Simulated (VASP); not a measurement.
Runs of VASP 6.6.1 on NbB2. It takes space group P6/mmm (No. 191, hexagonal). The conventional cell has a = 3.086 Å, b = 3.086 Å, c = 3.306 Å, α = 90.00°, β = 90.00°, γ = 120.00°. Nb (site symmetry 6/mmm) is surrounded by 12 B at 2.43 Å. Around B (site symmetry -6m2) lie 3 B at 1.78 Å. 

```tsv
k mesh	cutoff (eV)	mesh quality	gap on the mesh (eV)	pressure (GPa)
18 × 18 × 14	520	not flagged	none	0.3
12 × 12 × 10	700	not flagged	none	0.3
12 × 12 × 10	600	not flagged	none	0.3
9 × 9 × 6	520	not flagged	none	0.5
12 × 12 × 10	520	not flagged	none	0.2
9 × 9 × 8	520	not flagged	none	0.3
3 × 3 × 4	520	coarse	none	3.7
12 × 12 × 10	350	not flagged	none	-
21 × 21 × 16	520	not flagged	-	0.3
12 × 12 × 10	450	not flagged	none	0.2
12 × 12 × 10	400	not flagged	none	(a)
```

Alike in all rows: task single point; level PBEsol; potentials or basis VASP PAW PBE potentials, release 64 (Nb_sv, B); no spin polarisation; cell as given; smearing gaussian 0.1 eV.

**Question.** Estimate the missing entries.

**Answer.** (a) 0.1.

Caveats: some runs use coarse meshes; the PAW data sets were made with another functional, which shifts forces and pressure a little; the cutoff is under 1.25 times the usual one of these potentials, so pressure, stress and relaxed cells hold a basis-set (Pulay) error (some runs); the bands computed are all filled at some k points, so no gap is given (some runs).

A k mesh can miss the band edges, and the runs leave out spin-orbit coupling on Nb.

A gap of «none» marks a metal or a gap under the smearing width.

Cost: 11 timed runs behind this (PBEsol single point; inputs of 3 atoms) needed 9.2 s to 3.5 min of wall time each (median 46 s), on one MPI rank of Intel Xeon Platinum 8488C (Sapphire Rapids). Launch command: `mpirun -np 1 vasp_std > vasp.out`. The hosts were shared, so the times are rough.
